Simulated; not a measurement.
TaNO from a database of computed structures, 12 atoms and 96 valence electrons in a cell of about 161 Å³, was run 10 times in a PAW code, each time on 1 × NVIDIA H100 80GB HBM3 with 2 threads of AMD EPYC 7R13 Processor (Zen 3), with other jobs on the host.

```tsv
run	k mesh	irreducible k	cutoff (eV)	plane waves	bands	SCF iterations	wall time	peak host memory (GiB)
relaxation, PBE	6×6×4	47	420	3239	60	68	16 s	1.2
relaxation, r2SCAN	6×6×4	47	500	4091	60	55	31 s	1.3
bands, PBE	8×8×4	78	420	3163	55	9	18 s	1.4
single point, r2SCAN	8×8×4	78	500	4091	55	9	17 s	1.5
single point, HSE06	4×4×2	14	420	3163	55	20	69 s	2.7
single point, PBE+SOC	8×8×4	78	420	3163	110	13	21 s	1.4
field response, r2SCAN	6×6×4	76	500	4091	60	18	2.4 min	5.7
relaxation, PBEsol	6×6×4	47	420	3137	60	80	22 s	1.2
Γ phonons, PBEsol	6×6×4	76	420	3137	60	19	95 s	5.2
single point, PBE0	4×4×2	14	420	3163	55	20	47 s	2.7
```

The slowest run (field response, r2SCAN) took about 9 times as long as the quickest (relaxation, PBE).

Only the levels marked +SOC include spin-orbit coupling.
